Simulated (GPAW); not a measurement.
Crystal: ZrSe3.

```xyz
8
Lattice="5.4109 0.0000 0.0000 0.0000 3.7488 0.0000 -1.2294 0.0000 9.3636" Properties=species:S:1:pos:R:3 pbc="T T T"
Zr    3.4459    2.8116    3.2211
Zr    0.7356    0.9372    6.1425
Se   -0.4156    2.8116    7.7812
Se    4.5971    0.9372    1.5825
Se    1.9280    2.8116    7.7344
Se    2.2535    0.9372    1.6293
Se    0.7395    2.8116    4.1762
Se    3.4420    0.9372    5.1875
```

Base run:

| Property | Result |
| --- | --- |
| Program | GPAW 26.7.0 |
| Functional | PBEsol |
| Potentials or basis | PAW data sets generated in the run's folder for this functional |
| Cutoff | 600 eV |
| Basis | pw |
| k mesh | 5 × 7 × 3 |
| Occupations | fermi-dirac, width 0.05 eV |
| Spin | no spin polarisation |

Its results: band gap on the k mesh 0.53 eV, indirect (least direct gap 0.60 eV); pressure -0.6 GPa; largest force 0.296 eV/Å.

Question: The run is repeated on the same cell with these changes: k mesh from 5 × 7 × 3 to 4 × 5 × 2. What comes out?

Answer: Band gap on the k mesh 0.33 eV, indirect (least direct gap 0.60 eV); pressure -0.5 GPa; largest force 0.276 eV/Å.

Caveats: this functional lacks dispersion, which binds the layers, so the pressure and a relaxed spacing across them are unreliable; an odd mesh through Γ misses points on the zone boundary, where band edges often lie (some runs).

Wall time of the runs with 8 atoms in the input: PBEsol single point, 6.5 min; PBEsol band structure, 11 min. They ran on one thread of Arm Neoverse V1. Each time covers all that its run computed. The hosts were shared, so the times are rough.
